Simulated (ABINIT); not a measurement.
# ZrC (Fm-3m) in ABINIT: settings compared, part 2 of 2

ABINIT 10.8.3 (patched build).

### Step 3. Single point, LDA

run.abi

```
# Pseudopotentials
pp_dirpath "./"
pseudos "Zr.upf, C.upf"

# Structure
acell 6.3204064841 6.3204064841 6.3204064841
rprim
     0.0000000000     0.7071067812     0.7071067812
     0.7071067812     0.0000000000     0.7071067812
     0.7071067812     0.7071067812     0.0000000000
ntypat 2
znucl 40 6
natom 2
typat 1 2
xred
     0.5000000000     0.5000000000     0.5000000000
     0.0000000000     0.0000000000     0.0000000000

# Plane-wave basis
ecut 31.0

# k points
kptopt 1
ngkpt 8 8 8
nshiftk 1
shiftk 0.0 0.0 0.0

# Exchange and correlation
ixc 7

# Bands and occupations
nband 12
occopt 3
tsmear 0.05 eV

# SCF cycle
nstep 100
tolvrs 1.0e-10

# Output
iomode 3
prtwf 0
prteig 0
prtebands 0
prtden 1
prtvha 1
prtvclmb 1
prtpot 1
prtelf 1
```

Potentials or basis: PseudoDojo NC SR LDA v0.4.1 standard.

Run with:

```sh
> abinit run.abi > log 2>&1
```

The run converged. Its results:

```yaml
Free_energy: -1545.1236 eV
Band_gap_on_the_k_mesh: none (metal or under the smearing width)
Valence_electrons_inside_the_program's_atomic_spheres: Zr 8.35; C 3.76
```

Levels at points of the mesh, in eV from the Fermi level:
```
           k point  band 6  band 7  band 8  band 9  band 10  band 11
(0.00, 0.00, 0.00)    1.00    1.00    1.00    1.08     1.08     1.08
(0.50, 0.00, 0.00)   -5.20   -2.83   -2.83    4.40     4.40     5.21
(0.50, 0.50, 0.00)   -2.02   -1.70    0.11    0.11     4.40     5.54
```

Caveat: the cutoff is too short for stress, so the log's stress isn't used.

### Step 4. Relaxation of cell and atoms, PBE, spin-orbit coupling, no magnetisation

run.abi

```
# Pseudopotentials
pp_dirpath "./"
pseudos "Zr.GGA_PBE-JTH.xml, C.GGA_PBE-JTH.xml"

# Structure
acell 3.344615075 3.344615075 3.344615075 Angstrom
rprim
     0.0000000000     0.7071067812     0.7071067812
     0.7071067812     0.0000000000     0.7071067812
     0.7071067812     0.7071067812     0.0000000000
ntypat 2
znucl 40 6
natom 2
typat 1 2
chkprim 0
chksymtnons 0
tolsym 1.0e-6
xred
            1/2            1/2            1/2
            0.0            0.0            0.0

# Plane-wave basis
ecut 19.0
pawecutdg 38.0
pawxcdev 0
ecutsm 0.5

# k points
kptopt 4
ngkpt 8 8 8
nshiftk 1
shiftk 0.0 0.0 0.0

# Exchange and correlation
ixc 11

# Bands and occupations
nband 24
occopt 3
tsmear 0.00183747

# Spin
nspinor 2
nspden 1
pawspnorb 1

# SCF cycle
nstep 80
tolvrs 1.0e-10

# Output
iomode 3
prteig 0
prtebands 0
prtwf 0
prtden 0

# Relaxation
ionmov 2
optcell 2
ntime 50
tolmxf 2.0e-5
dilatmx 1.08
```

Potentials or basis: JTH PAW PBE v2.0.

Run with:

```sh
> abinit run.abi > log 2>&1
```

It converged, with:

```yaml
Free_energy: -1451.0081 eV
Relaxed_volume: 13.04 Å³/atom
Relaxed_cell: a = 3.329 Å, b = 3.329 Å, c = 3.329 Å, α = 60.00°, β = 60.00°, γ = 60.00°
Space_group_after_relaxing_to_0.05_Å: Fm-3m (No. 225)
Energy_gained_by_relaxing: 1.5 meV/atom
Ionic_steps: 3
Pressure_after_relaxing: 0.0 GPa
Band_gap_on_the_k_mesh: none (metal or under the smearing width)
```

The path:
| step | energy change (eV) | largest force (eV/Å) | pressure (GPa) | volume (Å³) |
| --- | --- | --- | --- | --- |
| 1 | 0.0000 | 0.0000 | -3.01 | 26.46 |
| 2 | -0.0029 | 0.0000 | -1.04 | 26.21 |
| 3 | -0.0030 | 0.0000 | 0.00 | 26.09 |

Final structure:
```
Zr C
1.0
     0.00000    2.35397    2.35397
     2.35397    0.00000    2.35397
     2.35397    2.35397    0.00000
Zr C
1 1
Direct
  0.50000 0.50000 0.50000
  0.00000 0.00000 0.00000
```

### Step 5. Single point, PBE, spin-orbit coupling, no magnetisation (cell relaxed)

run.abi

```
# Pseudopotentials
pp_dirpath "./"
pseudos "Zr.GGA_PBE-JTH.xml, C.GGA_PBE-JTH.xml"

# Structure
acell 6.2909406689 6.2909406689 6.2909406689
rprim
     0.0000000000     0.7071067812     0.7071067812
     0.7071067812     0.0000000000     0.7071067812
     0.7071067812     0.7071067812     0.0000000000
ntypat 2
znucl 40 6
natom 2
typat 1 2
xred
     0.5000000000     0.5000000000     0.5000000000
     0.0000000000     0.0000000000     0.0000000000
chkprim 0
chksymtnons 0
tolsym 1.0e-6

# Plane-wave basis
ecut 517.016339 eV
pawecutdg 38.0
pawxcdev 0

# k points
kptopt 4
ngkpt 8 8 8
nshiftk 1
shiftk 0.0 0.0 0.0

# Exchange and correlation
ixc 11

# Bands and occupations
nband 24
occopt 3
tsmear 0.00183747

# Spin
nspinor 2
nspden 1
pawspnorb 1

# SCF cycle
nstep 100
tolvrs 1.0e-9

# Output
iomode 3
prtwf 0
prteig 0
prtebands 0
enunit 2
prtden 1
prtvha 1
prtvclmb 1
prtpot 1
```

Run with:

```sh
> abinit run.abi > log 2>&1
```

The run converged. Its results:

| Quantity | Value |
| --- | --- |
| Free energy | -1451.0091 eV |
| Pressure | -0.1 GPa |
| Band gap on the k mesh | none (metal or under the smearing width) |
| Valence electrons inside the program's atomic spheres | Zr 9.03; C 2.38 |

Levels at points of the mesh, in eV from the Fermi level:
```
           k point  band 14  band 15  band 16  band 17  band 18  band 19
(0.00, 0.00, 0.00)     1.00     1.00     1.00     1.11     1.11     1.11
(0.50, 0.00, 0.00)    -2.88    -2.86    -2.86     4.51     4.51     4.52
(0.50, 0.50, 0.00)    -1.70     0.04     0.04     0.16     0.16     4.46
```

### Step 6. Single point, PBE

run.abi

```
# Pseudopotentials
pp_dirpath "./"
pseudos "Zr.upf, C.upf"

# Structure
acell 6.3204064841 6.3204064841 6.3204064841
rprim
     0.0000000000     0.7071067812     0.7071067812
     0.7071067812     0.0000000000     0.7071067812
     0.7071067812     0.7071067812     0.0000000000
ntypat 2
znucl 40 6
natom 2
typat 1 2
xred
     0.5000000000     0.5000000000     0.5000000000
     0.0000000000     0.0000000000     0.0000000000

# Plane-wave basis
ecut 843.552974 eV

# k points
kptopt 1
ngkpt 8 8 8
nshiftk 1
shiftk 0.0 0.0 0.0

# Exchange and correlation
ixc 11

# Bands and occupations
nband 12
occopt 3
tsmear 0.00183747

# SCF cycle
nstep 100
tolvrs 1.0e-10

# Output
iomode 3
prtwf 0
prteig 0
prtebands 0
enunit 1
prtden 1
prtvha 1
prtvclmb 1
prtpot 1
prtelf 1
```

Potentials or basis: PseudoDojo NC SR PBE v0.4.1 standard.

Run with:

```sh
> abinit run.abi > log 2>&1
```

run.abo:

```text
.Version 10.8.3 of ABINIT
 Symmetries : space group Fm -3 m (#225); Bravais cF (face-center cubic)
================================================================================
 Values of the parameters that define the memory need of the present run
     intxc =       0    ionmov =       0      iscf =       7    lmnmax =       6
     lnmax =       6     mgfft =      32  mpssoang =       3    mqgrid =    3001
     natom =       2  nloc_mem =       1    nspden =       1   nspinor =       1
    nsppol =       1      nsym =      48    n1xccc =    2501    ntypat =       2
    occopt =       3   xclevel =       2
       mpw =        1480          nfft =       32768          nkpt =          29
================================================================================
================================================================================

--------------------------------------------------------------------------------
------------- Echo of variables that govern the present computation ------------
[... 214 lines left out ...]
- sigma(3 3)=  4.09241443E+00  sigma(2 1)=  0.00000000E+00

== END DATASET(S) ==============================================================
================================================================================

 -outvars: echo values of variables after computation  --------
            acell      6.3204064841E+00  6.3204064841E+00  6.3204064841E+00 Bohr
           etotal     -5.6706693979E+01
            fcart     -0.0000000000E+00 -0.0000000000E+00 -0.0000000000E+00
                      -0.0000000000E+00 -0.0000000000E+00 -0.0000000000E+00
            rprim      0.0000000000E+00  7.0710678120E-01  7.0710678120E-01
                       7.0710678120E-01  0.0000000000E+00  7.0710678120E-01
                       7.0710678120E-01  7.0710678120E-01  0.0000000000E+00
           strten      1.3909833924E-04  1.3909833924E-04  1.3909833924E-04
                       0.0000000000E+00  0.0000000000E+00  0.0000000000E+00
           xangst      2.3649999985E+00  2.3649999985E+00  2.3649999985E+00
                       0.0000000000E+00  0.0000000000E+00  0.0000000000E+00
             xred      5.0000000000E-01  5.0000000000E-01  5.0000000000E-01
                       0.0000000000E+00  0.0000000000E+00  0.0000000000E+00
 Calculation completed.
```

What came out:

| Quantity | Value |
| --- | --- |
| Free energy | -1543.0678 eV |
| Band gap on the k mesh | none (metal or under the smearing width) |
| Valence electrons inside the program's atomic spheres | Zr 8.35; C 3.78 |

Caveat: the cutoff is too short for stress, so the log's stress isn't used.

### Step 7. Summary

| task | level | potentials or basis | spin | cell | cutoff (eV) | cell freedom (optcell) | optimiser (ionmov) | cutoff smearing ecutsm (Ha) | force stop (Ha/bohr) | fine-grid cutoff | gap on the mesh (eV) | pressure (GPa) |
| --- | --- | --- | --- | --- | --- | --- | --- | --- | --- | --- | --- | --- |
| single point | PBEsol | PseudoDojo NC SR PBEsol v0.4.1 standard | off | as given | 1007 | - | - | - | - | - | none | -8.5 |
| single point | LDA | PseudoDojo NC SR LDA v0.4.1 standard | off | as given | 844 | - | - | - | - | - | none | - |
| relaxation of cell and atoms | PBE | JTH PAW PBE v2.0 | SOC, no magnetisation | relaxed | 517 | 2 | 2 | 0.5 | 2e-05 | 1034.03 eV | none | 0.0 |
| single point | PBE | JTH PAW PBE v2.0 | SOC, no magnetisation | cell relaxed | 517 | - | - | - | - | 1034.03 eV | none | -0.1 |
| single point | PBE | PseudoDojo NC SR PBE v0.4.1 standard | off | as given | 844 | - | - | - | - | - | none | - |

Alike in all rows: k mesh 8 × 8 × 8; smearing fermi-dirac 0.05 eV.

Total energies depend on the potentials used, so only differences within one code and one set of settings carry meaning.
